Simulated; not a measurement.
# MnCl2: a listed cell, distorted in several ways, part 2 of 2

How do energy, forces, pressure and gap of MnCl2 change under random distortions, further strains and shifts, swapped elements? Each case is one self-consistent run.

DFT PBE+D3(BJ), scalar-relativistic, plane waves, PAW.

### Step 6. A change within a subgroup

The COD entry's cell or inner coordinates are ideal or old and differ from later refinements, so a difference from it is no clean test against experiment.

The change: strain xx, yy, zz, yz, xz, xy = +1.3, +2.6, +0.9, -0.1, +0.0, +0.0 %; atoms moved by 0.06 Å root mean square, at most 0.08 Å.

File input.yaml:

```yaml
crystal:
  lattice:
    - [1.86647982, 1.0867810849, 5.872689862]
    - [-1.86647982, 1.0867810849, 5.872689862]
    - [0.0, -2.1873634698, 5.875211676]
  atoms:
    - { symbol: Mn, position: [-0.0044549223, -0.0044549223, 0.0084354664], spin: 4.85 }
    - { symbol: Cl, position: [0.2419668451, 0.2419668451, 0.2574648163], spin: 0.12 }
    - { symbol: Cl, position: [0.7624880772, 0.7624880772, 0.7340997173], spin: 0.12 }
basis:
  ecutwfc: 420
kpoints:
  mp_grid: { grid: [9, 9, 9] }
hamiltonian:
  xc: pbe
  dispersion: d3bj
scf:
  occupations: { method: gaussian, width: 0.02 }
output:
  forces: true
  stress: true
  eigenvalues: true
  populations: true
magnetization:
  spin_polarized: true
```

Started as:

```console
$ dft run input.yaml --threads 1 --pin off --max-ram 2560MiB --backend cpu --events-out ev --progress --plain --runs-dir out
```

The log of the run:

```text
Warning: RAYON_NUM_THREADS=1 ignored (pool sized by the plan → 1); use --threads N
basis.fft_grid_basis auto: the FFT boxes are laid along the combinations [[1, -1, 0], [1, 0, -1], [1, 0, 0]] of the cell's own vectors, 3.733, 3.769 and 6.257 Å long. The dense box has 25×27×45 points. Along the cell's own vectors, as sized, it would have 45×45×45, 3.00 times as many. Of the 2 symmetry operations that the crystal satisfies within crystal.symmetry.tolerance (time reversal apart; of a slab, those that keep its plane) the dense box along the cell's own vectors carries 2, and the one as laid loses 1 of those. basis.fft_grid_basis: typed keeps the cell's own vectors: state it where this run's energies or levels are differenced outside the engine with another run's, or held beside a run that keeps those vectors.
Engine: dft, aarch64-unknown-linux-gnu
Pseudopotentials: kind: paw
Pseudopotential: Mn, paw, valence charge 15, recommended cutoff 420 eV (normal), Mn.paw
Pseudopotential: Cl, paw, valence charge 7, recommended cutoff 420 eV (normal), Cl.paw
Functional definition: PBE
  parameter kappa = 0.804
  parameter beta = 0.06672455060314922
  exchange = pbe_x(kappa = kappa, mu = beta*pi^2/3)
  correlation = pbe_c(beta = beta)
Crystal: 3 atoms, lattice volume = 71.788 Å³
Basis set: ecut = 420 eV, 1413 PW (Γ), FFT grids on a1−a2, a1−a3, a1, exchange–correlation on 50×54×90 points (8 copies of the dense FFT grid, shifted against one another)
Bands: 22, of which v1, the nominal top of the filled ones, is band 15 counted from 1 (14 counted from 0)
Symmetry: 2 space group operations
Space group: Cm (ITA 8), of the structure as read, at distance tolerance 4.2e-5 Å
Magnetic group: BNS 8.32 (UNI 39), of the structure as read, at distance tolerance 4.2e-5 Å
k-points: 205 of 729 (time reversal used)
Non-local potential: Mn, projectors of the file, l = 0: 3, l = 1: 2, l = 2: 3, l = 3: 1
Non-local potential: Cl, projectors of the file, l = 0: 2, l = 1: 2, l = 2: 2
PAW form: soft (Blöchl's): semilocal exchange-correlation on the pseudo side does not see the compensation charge
PAW one-centre angular grid: Mn, 590 points (default); XC on 64 Gauss nodes
PAW one-centre angular grid: Cl, 110 points (default); XC on 64 Gauss nodes
Initial density: superposition of atomic densities (chi_scale 0.1, normalization cell, long waves kept (reshape's long-wave potential 0.24 eV rms))
Starting moments: Σ|m| = 5.09 μB on 3 of 3 sites
Initial wavefunctions: pseudopotential atomic-orbital guess
Functional: x = pbe(κ = 0.804, μ = 0.2195149727645171), c = pbe(β = 0.06672455060314922)
SCF iter   1: F=—  HF=-6065.226137 eV  |F-HF|=—  |Δ(HF+E_count)|=         —  Δρ=9.37e-2 (↑7.53e-2 ↓9.37e-2)  dr2=2.68e1  dr2_m=1.66e-1  M=4.976 μB ∫|m|=4.976 μB  β_m=0.30  ethr=3.10e-3  ⟨swp⟩=6.1  Hψ=41565  notcnv=0
Mixer restart at iter 1: flushing history
preconditioner: auto → Kerker (q_TF=auto, 2.346 Å⁻¹)  [metal: Δε(μ)=0.007 eV  Ē_g=9.989 eV  σ=0.020 eV  W_gap=0.19  n_scr=16 (ndim 8)  ℏωp=20.1 eV  f_vac=0.041  D(μ)=1.68/eV (n_scr^D=10)]
spin=Collinear: Kerker preconditioning applied to the charge; magnetization (m = ρ↑ − ρ↓) channel mixes plain (no charge-response kernel on spin).
SCF iter   2: F=—  HF=-6062.624065 eV  |F-HF|=—  |Δ(HF+E_count)|=    2.60e0  Δρ=3.31e-2 (↑3.14e-2 ↓3.31e-2)  dr2=6.98e0  dr2_m=1.22e-2  M=5.000 μB ∫|m|=5.000 μB  β_m=0.39  ethr=3.10e-3  ⟨swp⟩=3.0  Hψ=22474  notcnv=0  defer=889
preconditioner: auto → none  [insulator: Δε(μ)=0.578 eV  Ē_g=10.205 eV  σ=0.020 eV  W_gap=1.00  n_scr=16 (ndim 8)  ℏωp=20.1 eV  f_vac=0.033  D(μ)=0.00/eV (n_scr^D=0)  ε∞_Penn≈4.9]
SCF iter   3: F=—  HF=-6060.987796 eV  |F-HF|=—  |Δ(HF+E_count)|=    1.64e0  Δρ=1.15e-2 (↑1.05e-2 ↓1.15e-2)  dr2=1.93e-1  dr2_m=9.04e-3  M=5.000 μB ∫|m|=5.000 μB  β_m=0.40  ethr=3.10e-3  ⟨swp⟩=3.6  Hψ=20186  notcnv=0  defer=886
SCF iter   4: F=—  HF=-6061.264171 eV  |F-HF|=—  |Δ(HF+E_count)|=   2.76e-1  Δρ=8.71e-3 (↑4.63e-3 ↓8.71e-3)  dr2=6.39e-2  dr2_m=8.67e-3  M=5.000 μB ∫|m|=5.000 μB  β_m=0.51  ethr=6.66e-4  ⟨swp⟩=2.4  Hψ=16938  notcnv=0  defer=884
SCF iter   5: F=—  HF=-6061.516478 eV  |F-HF|=—  |Δ(HF+E_count)|=   2.52e-1  Δρ=5.62e-3 (↑1.18e-3 ↓5.62e-3)  dr2=2.85e-2  dr2_m=5.88e-3  M=5.000 μB ∫|m|=5.000 μB  β_m=0.76  ethr=2.20e-4  ⟨swp⟩=2.9  Hψ=16138  notcnv=0  defer=884
SCF iter   6: F=—  HF=-6061.570430 eV  |F-HF|=—  |Δ(HF+E_count)|=   5.40e-2  Δρ=1.06e-3 (↑9.89e-4 ↓1.06e-3)  dr2=1.63e-3  dr2_m=4.32e-4  M=5.000 μB ∫|m|=5.000 μB  β_m=0.75  ethr=9.81e-5  ⟨swp⟩=2.9  Hψ=15817  notcnv=0  defer=884
SCF iter   7: F=—  HF=-6061.570058 eV  |F-HF|=—  |Δ(HF+E_count)|=   3.72e-4  Δρ=7.33e-4 (↑3.05e-4 ↓7.33e-4)  dr2=1.12e-3  dr2_m=3.50e-5  M=5.000 μB ∫|m|=5.000 μB  β_m=0.72  ethr=5.63e-6  ⟨swp⟩=2.1  Hψ=16828  notcnv=0  defer=884
SCF iter   8: F=—  HF=-6061.570426 eV  |F-HF|=—  |Δ(HF+E_count)|=   3.68e-4  Δρ=2.45e-4 (↑7.99e-5 ↓2.45e-4)  dr2=1.11e-4  dr2_m=4.99e-6  M=5.000 μB ∫|m|=5.000 μB  β_m=0.75  ethr=3.86e-6  ⟨swp⟩=2.6  Hψ=13707  notcnv=0  defer=884
SCF iter   9: F=—  HF=-6061.570463 eV  |F-HF|=—  |Δ(HF+E_count)|=   3.74e-5  Δρ=5.88e-5 (↑9.55e-6 ↓5.88e-5)  dr2=4.39e-6  dr2_m=4.86e-7  M=5.000 μB ∫|m|=5.000 μB  β_m=0.86  ethr=3.84e-7  ⟨swp⟩=2.2  Hψ=12469  notcnv=0  defer=884
SCF iter  10: F=—  HF=-6061.570465 eV  |F-HF|=—  |Δ(HF+E_count)|=   1.65e-6  Δρ=7.94e-6 (↑7.94e-6 ↓3.21e-6)  dr2=5.61e-8  dr2_m=1.18e-8  M=5.000 μB ∫|m|=5.000 μB  β_m=0.77  ethr=1.51e-8  ⟨swp⟩=2.4  Hψ=12962  notcnv=0  defer=884
iter 11 met the thresholds in force, and the SCF goes on: an eigenvalue changes by 0.54 meV, over its tolerance of 0.50 meV (output.eigenvalues, Limitations)
SCF iter  11: F=-6061.570465 eV  HF=-6061.570465 eV  |F-HF|=1.19e-8  |Δ(HF+E_count)|=   1.51e-8  Δρ=2.13e-6 (↑1.59e-6 ↓2.13e-6)  dr2=1.46e-8  dr2_m=1.58e-10  M=5.000 μB ∫|m|=5.000 μB  β_m=0.69  ethr=1.93e-10  ⟨swp⟩=8.1  Hψ=49620  notcnv=0
iter 12 met the thresholds in force, and the SCF goes on: an eigenvalue changes by 0.064 meV, over its tolerance of 0.056 meV (output.eigenvalues, Limitations)
SCF iter  12: F=-6061.570465 eV  HF=-6061.570465 eV  |F-HF|=1.02e-9  |Δ(HF+E_count)|=   2.45e-9  Δρ=8.51e-7 (↑8.51e-7 ↓5.35e-7)  dr2=1.31e-9  dr2_m=2.88e-11  M=5.000 μB ∫|m|=5.000 μB  β_m=1.00  ethr=5.02e-11  ⟨swp⟩=1.9  Hψ=23245  notcnv=0
Mixer restart at iter 12: flushing history
SCF iter  13: F=-6061.570465 eV  HF=-6061.570465 eV  |F-HF|=2.44e-9  |Δ(HF+E_count)|=  5.98e-10  Δρ=1.35e-6 (↑1.35e-6 ↓6.41e-7)  dr2=2.44e-9  dr2_m=1.21e-10  M=5.000 μB ∫|m|=5.000 μB  ethr=4.50e-12  ⟨swp⟩=1.0  Hψ=25625  notcnv=0
SCF 1 converged in 13 iterations: F = -6061.570465 eV  dr2 = 2.44e-9
SCF converged after 13 iterations
an eigenvalue changed by more than its tolerance at an iteration that met the thresholds in force, so the SCF went on 2 times, its first undamped step at iteration 12: the last check found none over its tolerance
Magnetization: 5.0000 μB (17.0000 up, 12.0000 down)
Absolute magnetization: 5.0002 μB (∫|ρ↑−ρ↓|, with the PAW one-centre terms)
Spin contamination: 0.0070 ħ² per cell (⟨S²⟩ above its minimum at these occupations)
Per-site moments (μB) at R_I (Å): [(4.444491734361073, 1.0687790752670643), (0.10175704431666512, 1.0898717776656617), (0.09999331506670055, 1.0687790752670643)]
Free energy (F): -6061.570465 eV
Harris-Foulkes:  -6061.570465 eV  (|F-HF|=2.44e-9)
Internal energy: -6061.570465 eV  (E = F + TS)
E sigma→0 (E₀):  -6061.570465 eV
Fermi energy:    4.997819 eV
--- Per-component energies (eV) ---
  E_band       = -419.543023
  E_kinetic    = 616.954381
  E_local      = -3494.608658  (includes V_loc(G=0)·N_el)
  E_nonlocal   = 311.627667
  E_hartree    = 1417.314559
  E_xc         = -322.817566
  E_vxc        = -382.616539  (∫ρ·V_xc dr)
  E_paw        = -2627.151796  (= ΣΔE_a)
  E_vpaw       = -305.530994  (= ΣTr[D̂ρ^β])
  E_aug_tail   = 0.000172  (compensation charges beyond the density's cutoff)
  E_ewald      = -1962.185777
  E_disp       = -0.703446  (pairwise vdW)
  E_smearing   = -0.000000  (= −TS)
  E_closure    = -0.000000  (closes the sum)
  Σ components = -6061.570465   (vs F -6061.570465, Δ=0.00e0)
--- Forces (eV/Å), atoms counted from 1 ---
  atom   1  Mn     0.00000000     0.04130439     0.01065441
  atom   2  Cl    -0.00000000     0.04060130     1.01295161
  atom   3  Cl     0.00000000    -0.08190681    -1.02362145
  max |Σ_I F_I| component: 1.54e-5 eV/Å
--- Stress (GPa, compression-positive) ---
       -4.582017      -0.000000       0.000000
       -0.000000      -5.252910      -0.288482
        0.000000      -0.288482      -5.853354
  P = ⅓ Tr σ = -5.2294 GPa (-52.294 kbar)
--- Band table (eV; the first three rows and the last of 410) ---
  k-point 0 ↑: bands = ["-76.8063", "-45.5632", "-45.5544", "-45.5444", "-10.7634", "-10.0923", "-0.6185", "0.6886", "0.7865", "2.0973", "2.1262", "2.3956", "2.5230", "2.5884", "2.7368", "3.8794", "3.9334", "7.1351", "9.5512", "12.6355", "12.6558", "14.5505"]
  k-point 1 ↑: bands = ["-76.8063", "-45.5633", "-45.5545", "-45.5447", "-10.7076", "-10.0821", "-0.5038", "0.6357", "0.8108", "1.7575", "1.9759", "2.2477", "2.5289", "2.6719", "2.6885", "3.8296", "3.8566", "7.5706", "9.9777", "12.0714", "12.8294", "14.3649"]
  k-point 2 ↑: bands = ["-76.8062", "-45.5637", "-45.5548", "-45.5455", "-10.5579", "-10.0596", "-0.2001", "0.5273", "0.8564", "0.9646", "1.7781", "2.0526", "2.2480", "2.6855", "2.7381", "3.7494", "3.7653", "8.4305", "10.7345", "11.5047", "13.1800", "13.6449"]
  k-point 204 ↓: bands = ["-71.8637", "-40.7158", "-40.7007", "-40.6930", "-10.3372", "-10.2102", "0.7075", "1.3053", "1.9093", "2.0491", "2.2917", "2.4000", "6.3335", "6.4345", "6.5192", "7.0071", "7.1556", "9.5251", "10.6053", "13.3900", "14.0125", "14.2183"]
--- Löwdin populations: 3 sites ---
  site symbol       q [e]    m [muB]
     0     Mn     13.8269     4.7103
     1     Cl      7.5136     0.1332
     2     Cl      7.5147     0.1330
  spilling = 0.004994 (of n_electrons = 29.000000)
Error: SIGTERM received: cancelled ahead of the end of the searches for a lower state and the checks behind the self-consistent cycle: the result that stood is reported, with what was made of it, and may lie above the state on which the run would have ended. A resume of <dir> goes on from the state saved last, or from a result that was left at `state.next`, and makes the searches and checks that nothing else bars: give the resume the same folder of runs
Name the folder of runs with --runs-dir
```

Wall time 2 min (1 thread of Arm Neoverse V2, shared host).

The SCF converged, but the job hit its time limit in the analysis after it, so its record is incomplete and it isn't used below.

### Step 7. Summary of results

The summary covers parts 1 to 2.

| step | case | energy (meV/atom) | pressure (GPa) | largest force (eV/Å) | gap on the mesh (eV) |
| --- | --- | --- | --- | --- | --- |
|  | listed cell, run earlier | 0 | -2.5 | 0.52 | 1.73 |
| 2 | random moves and strain, cell strained | +30.3 | 1.3 | 0.99 | 1.46 |
| 4 | one element swapped, cell strained: Mn → Zn | n/a | -3.5 | 2.73 | 2.51 |
| 6 | a change within a subgroup | timeout |  |  |  |

Energies are counted from the listed cell, with the smearing taken to zero. Other atoms or functionals have another zero of energy (n/a). 

At the listed geometry the pressure is -2.5 GPa and the largest force 0.52 eV/Å: not this functional's equilibrium. The comparable points lie above the listed cell.

The gaps are Kohn-Sham values of a semilocal functional, not quasiparticle or optical gaps. Such gaps usually fall short of the measured ones.
